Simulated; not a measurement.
Ca4Al6O13 with an Al vacancy: do the settings matter for the field gradients?

Cell: a cell of Ca4Al6O13 (space group I-43m) built from a COD entry, with all atoms left at the host's positions.

Space group I-4 (No. 82); a = 8.8600, c = 8.8600 Å.

| site | Wyckoff | site symmetry | x | y | z |
| --- | --- | --- | --- | --- | --- |
| Ca | 8g | 1 | 0.8400 | 0.1600 | 0.1600 |
| Al5 | 8g | 1 | 0.5000 | 0.2500 | 0.0000 |
| Al6 | 2d | -4.. | 0.5000 | 0.0000 | 0.2500 |
| O10 | 2a | -4.. | 0.0000 | 0.0000 | 0.0000 |
| O11 | 8g | 1 | 0.9130 | 0.3650 | 0.3650 |
| O13 | 8g | 1 | 0.4130 | 0.1350 | 0.1350 |
| O15 | 8g | 1 | 0.6350 | 0.3650 | 0.0870 |

One atom of each set is listed; the run and its k-mesh use a cell of 22 atoms with edges of 7.67, 7.67, 7.67 Å.

Reference run. Level of theory: DFT, PBE, plane waves and PAW, scalar-relativistic, 420 eV cutoff, Γ-centred 3×3×3 k-points, Fermi–Dirac smearing 0.01 eV, cell charge -3.

Question: The input is changed as follows: `scf.occupations.method`: fermi_dirac → cold; `scf.occupations.width`: 0.01 → 0.1; `scf.n_extra_bands`: not typed → 1. What happens to V_zz (10²¹ V/m²) and η?

Answer: 

```json
{"site": "Ca", "V_zz reference": "-4.87", "η reference": "0.33", "V_zz changed": "-4.87", "η changed": "0.33"}
{"site": "Al5", "V_zz reference": "-1.41", "η reference": "0.20", "V_zz changed": "-1.41", "η changed": "0.20"}
{"site": "Al6", "V_zz reference": "-0.43", "η reference": "0.00", "V_zz changed": "-0.43", "η changed": "0.00"}
{"site": "O10", "V_zz reference": "0.61", "η reference": "0.00", "V_zz changed": "0.61", "η changed": "0.00"}
{"site": "O11", "V_zz reference": "2.37", "η reference": "0.44", "V_zz changed": "2.37", "η changed": "0.44"}
{"site": "O13", "V_zz reference": "2.47", "η reference": "0.57", "V_zz changed": "2.47", "η changed": "0.57"}
{"site": "O15", "V_zz reference": "2.20", "η reference": "0.55", "V_zz changed": "2.20", "η changed": "0.55"}
```

All printed values agree. The gap of 1.1 eV is far wider than the smearing, so the levels stay full or empty whatever the smearing's form; with a small gap this would fail. SCF iterations: 11 and 12.

On the reference run: The defect repeats with the cell of 22 atoms, so it feels its images: sites between two images don't show the values beside a lone defect, and zeros or small values of η there can come from the images' arrangement. Al, Ca and O carry a gradient in the pure host already, so the values there aren't the defect's effect alone. A uniform background compensates the cell's charge. The cell keeps the host's lattice, where the PBE pressure is -9 GPa (in a charged cell this depends on the convention for the mean potential). The neighbours have not yet relaxed around the defect (largest force 2.5 eV/Å), so a real crystal will differ.

Cost: of two timed runs behind this (inputs of 22 atoms), the shorter took 30 s of wall time and the longer 37 s, on one thread of Arm Neoverse V1. Launch command: `dft run input.yaml --threads 1 --pin off --max-ram 2560MiB --backend cpu --events-out ev --progress --plain --runs-dir out`. The machines were shared with other jobs. The program was a development build.
